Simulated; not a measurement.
The system is TiTe2.

```
Te Ti
1.0
     3.77700    0.00000    0.00000
    -1.88850    3.27098    0.00000
     0.00000    0.00000    6.49800
Te Ti
2 1
Direct
  0.33333 0.66667 0.73720
  0.66667 0.33333 0.26280
  0.00000 0.00000 0.00000
```

| Quantity | Value |
| --- | --- |
| Program | unnamed code |
| Task | relaxation of cell and atoms |
| Functional | RPBE |
| Potentials or basis | built-in PAW |
| Cutoff | 420 eV (not typed: the program's choice for these potentials) |
| k mesh | 8 × 8 × 4 |
| Occupations | fermi-dirac, width 0.05 eV |
| Spin | no spin polarisation |

At the start: volume 26.76 Å³/atom.

Task: How do energy, volume and symmetry change on relaxing?

Result: It ends after 19 steps and the volume is 38.17 Å³/atom (+42.6 %); space group P-3m1 (No. 164, to 0.05 Å).

The path:
| step | energy change (eV) | largest force (eV/Å) | volume (Å³) |
| --- | --- | --- | --- |
| 1 | 0.0000 | 0.0926 | 80.28 |
| 2 | -0.0603 | 0.0472 | 89.48 |
| 3 | -0.0771 | 0.0410 | 90.10 |
| 4 | -0.0954 | 0.0763 | 92.41 |
| 5 | -0.0992 | 0.0043 | 95.59 |
| 6 | -0.1001 | 0.0001 | 94.02 |
| 7 | -0.1011 | 0.0045 | 94.91 |
| 8 | -0.1011 | 0.0005 | 95.14 |
| 9 | -0.1144 | 0.0007 | 95.14 |
| 10 | -0.1258 | 0.0088 | 98.26 |
| 11 | -0.1359 | 0.0097 | 102.03 |
| 12 | -0.1401 | 0.0092 | 105.95 |
| 13 | -0.1400 | 0.0024 | 106.67 |
| 14 | -0.1444 | 0.0027 | 106.67 |
| 15 | -0.1461 | 0.0031 | 108.61 |
| 16 | -0.1474 | 0.0320 | 112.48 |
| 17 | -0.1475 | 0.0004 | 113.89 |
| 18 | -0.1474 | 0.0024 | 114.50 |
| 19 | -0.1484 | 0.0022 | 114.50 |

Final structure:
```xyz
3
Lattice="3.8117 0.0000 0.0000 -1.9059 3.3011 0.0000 0.0000 0.0000 9.1000" Properties=species:S:1:pos:R:3 pbc="T T T"
Te    0.0000    2.2007    7.3598
Te    1.9059    1.1004    1.7403
Ti    0.0000    0.0000    0.0000
```

Caveat: the volume moved by over 15 %; the plane-wave basis is chosen anew once the cell has moved, so the energies of steps on either side of that aren't comparable; this functional lacks dispersion, which binds the layers, so the pressure and a relaxed spacing across them are unreliable, and here the layers came unbound; the volume moved by +43 % from the deposited cell, more than functionals usually miss; the PAW data sets come from PBE, with cores solved anew for the run's functional, which leaves a small shift of forces and pressure.

The RPBE cell relaxation behind this (3 atoms in its input) took 27 s of wall time on 2 threads of AMD EPYC 9R14 (Zen 4), with a peak memory of 0.53 GiB. Command: `dft run input.yaml --threads 2 --pin off --max-ram 5632MiB --backend cpu --events-out ev --progress --plain --runs-dir out`. The host was shared, so the time is rough. The program was a development build.
